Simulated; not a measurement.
A plane-wave DFT run (scalar-relativistic PAW potentials unless the input names others): input and command.

```yaml
crystal:
  lattice:
    - [3.053, 0.0, 0.0]
    - [0.0, 3.053, 0.0]
    - [0.0, 0.0, 3.389]
  atoms:
    - { symbol: Ta, position: [0.5, 0.5, 0.5] }
    - { symbol: Ru, position: [0.0, 0.0, 0.0] }
basis:
  ecutwfc: 420
kpoints:
  mp_grid: { grid: [14, 14, 12] }
hamiltonian:
  xc: pbe
scf:
  occupations: { method: gaussian, width: 0.1 }
  mixing: { algorithm: anderson, beta: 0.005, ndim: 1 }
  max_iter: 80
output:
  forces: true
  eigenvalues: true
  stress: true
```

```bash
dft run input.yaml --threads 1 --pin off --max-ram 2560MiB --backend cpu --events-out ev --progress --plain --runs-dir out
```

Abridged log:
```
Pseudopotentials: kind: paw
Pseudopotential: Ta, paw, valence charge 13, recommended cutoff 420 eV (normal)
Pseudopotential: Ru, paw, valence charge 16, recommended cutoff 420 eV (normal)
Functional definition: PBE
Crystal: 2 atoms, lattice volume = 31.588 Å³
Basis set: ecut = 420 eV, 643 PW (Γ), exchange–correlation on 48×48×48 points (8 copies of the dense FFT grid, shifted against one another)
Bands: 19, of which v1, the nominal top of the filled ones, is band 15 counted from 1 (14 counted from 0)
Symmetry: 16 space group operations
Space group: P4/mmm (ITA 123), of the structure as read, at distance tolerance 3.2e-5 Å
k-points: 252 of 2352
Initial density: superposition of atomic densities (neutral atoms: chi_scale 0, normalization atom), corrected by the library's trained network
Initial wavefunctions: pseudopotential atomic-orbital guess
Functional: x = pbe(κ = 0.804, μ = 0.21951497), c = pbe(β = 0.06672455)
SCF iter   1: F=—  HF=-15811.557684 eV  |F-HF|=—  |Δ(HF+E_count)|=         —  Δρ=3.94e-3  dr2=5.67e-3  ethr=1.77e-3  ⟨swp⟩=5.0  Hψ=20033  notcnv=0
SCF iter   2: F=—  HF=-15811.558717 eV  |F-HF|=—  |Δ(HF+E_count)|=   1.03e-3  Δρ=3.88e-3  dr2=5.33e-3  ethr=1.96e-5  ⟨swp⟩=2.0  Hψ=9551  notcnv=0
SCF iter   3: F=—  HF=-15811.558703 eV  |F-HF|=—  |Δ(HF+E_count)|=   1.34e-5  Δρ=3.86e-3  dr2=5.21e-3  ethr=1.84e-5  ⟨swp⟩=1.0  Hψ=4727  notcnv=0
SCF iter   4: F=—  HF=-15811.558691 eV  |F-HF|=—  |Δ(HF+E_count)|=   1.26e-5  Δρ=3.83e-3  dr2=5.12e-3  ethr=1.80e-5  ⟨swp⟩=1.0  Hψ=4727  notcnv=0
SCF iter   5: F=—  HF=-15811.558678 eV  |F-HF|=—  |Δ(HF+E_count)|=   1.21e-5  Δρ=3.80e-3  dr2=5.02e-3  ethr=1.76e-5  ⟨swp⟩=1.0  Hψ=4727  notcnv=0
SCF iter   6: F=—  HF=-15811.558667 eV  |F-HF|=—  |Δ(HF+E_count)|=   1.18e-5  Δρ=3.78e-3  dr2=4.92e-3  ethr=1.73e-5  ⟨swp⟩=1.0  Hψ=4727  notcnv=0
SCF iter   7: F=—  HF=-15811.558655 eV  |F-HF|=—  |Δ(HF+E_count)|=   1.15e-5  Δρ=3.75e-3  dr2=4.83e-3  ethr=1.70e-5  ⟨swp⟩=1.0  Hψ=4727  notcnv=0
SCF iter   8: F=—  HF=-15811.558644 eV  |F-HF|=—  |Δ(HF+E_count)|=   1.11e-5  Δρ=3.72e-3  dr2=4.74e-3  ethr=1.67e-5  ⟨swp⟩=1.0  Hψ=4727  notcnv=0
   ...
SCF iter  29: F=—  HF=-15811.558459 eV  |F-HF|=—  |Δ(HF+E_count)|=   6.99e-6  Δρ=3.25e-3  dr2=3.23e-3  ethr=1.13e-5  ⟨swp⟩=1.0  Hψ=4727  notcnv=0
SCF iter  30: F=—  HF=-15811.558452 eV  |F-HF|=—  |Δ(HF+E_count)|=   6.83e-6  Δρ=3.23e-3  dr2=3.18e-3  ethr=1.12e-5  ⟨swp⟩=1.0  Hψ=4727  notcnv=0
SCF iter  31: F=—  HF=-15811.558482 eV  |F-HF|=—  |Δ(HF+E_count)|=   2.97e-5  Δρ=3.21e-3  dr2=3.12e-3  ethr=3.45e-6  ⟨swp⟩=1.6  Hψ=11197  notcnv=0
Mixer restart at iter 31: flushing history
iteration 31: the SCF's residuals had fallen too slowly under its mixing. It goes on by minimising its free energy, and can end on another state than longer mixing would; under `scf.algorithm: density_mixing` no SCF does so, but by `scf.convergence.dm_fallback`
SCF iter  32: F=—  HF=-15811.558261 eV  |F-HF|=—  |Δ(HF+E_count)|=   2.21e-4  Δρ=1.03e-3  dr2=3.54e-4  ethr=3.45e-6  ⟨swp⟩=3.3  Hψ=36249  notcnv=0
SCF iter  33: F=—  HF=-15811.558128 eV  |F-HF|=—  |Δ(HF+E_count)|=   1.33e-4  Δρ=4.60e-4  dr2=1.00e-4  ethr=1.22e-6  ⟨swp⟩=3.0  Hψ=24463  notcnv=0
SCF iter  34: F=—  HF=-15811.558115 eV  |F-HF|=—  |Δ(HF+E_count)|=   1.30e-5  Δρ=4.57e-5  dr2=7.11e-7  ethr=3.45e-7  ⟨swp⟩=2.0  Hψ=15813  notcnv=0
SCF iter  35: F=-15811.558114 eV  HF=-15811.558114 eV  |F-HF|=1.43e-9  |Δ(HF+E_count)|=   2.89e-7  Δρ=2.77e-6  dr2=2.03e-9  ethr=3.45e-10  ⟨swp⟩=3.2  Hψ=18340  notcnv=0
SCF iter  36: F=-15811.558114 eV  HF=-15811.558114 eV  |F-HF|=1.43e-9  |Δ(HF+E_count)|=  3.64e-12  Δρ=2.77e-6  dr2=2.03e-9  ethr=7.01e-12  ⟨swp⟩=2.3  Hψ=16931  notcnv=0
SCF 1 converged in 36 iterations: F = -15811.558114 eV  dr2 = 2.03e-9
SCF converged after 36 iterations
Free energy (F): -15811.558114 eV
Harris-Foulkes:  -15811.558114 eV  (|F-HF|=1.43e-9)
Internal energy: -15811.550150 eV  (E = F + TS)
E sigma→0 (E₀):  -15811.554132 eV
Entropy (-TS):   -0.007964 eV (-3.982 meV/atom)
Fermi energy:    21.454250 eV
--- Forces (eV/Å), atoms counted from 1 ---
  atom   1  Ta     0.00000000     0.00000000     0.00000000
  atom   2  Ru     0.00000000     0.00000000     0.00000000
--- Stress (GPa, compression-positive) ---
        2.556952       0.000000       0.000000
        0.000000       2.556952       0.000000
        0.000000       0.000000       4.235025
  P = ⅓ Tr σ = 3.1163 GPa (31.163 kbar)
```

One setting here is unusual or wrong in general: mixing far too weak (scf.mixing: not typed → {"algorithm": "anderson", "beta": 0.005, "ndim": 1}). For this cell it did little harm to the result: the run converged in 36 SCF iterations (reference: 7) with an energy at zero smearing within 0.01 meV/atom of the reference's, pressure 3.12 GPa, largest force 0.000 eV/Å, no gap on the mesh. A reference run from the same start on usual settings converged with pressure 3.12 GPa, largest force 0.000 eV/Å, no gap on the mesh.

Time: 59 s on 1 thread of Arm Neoverse V1 (shared host), peak memory 0.63 GiB.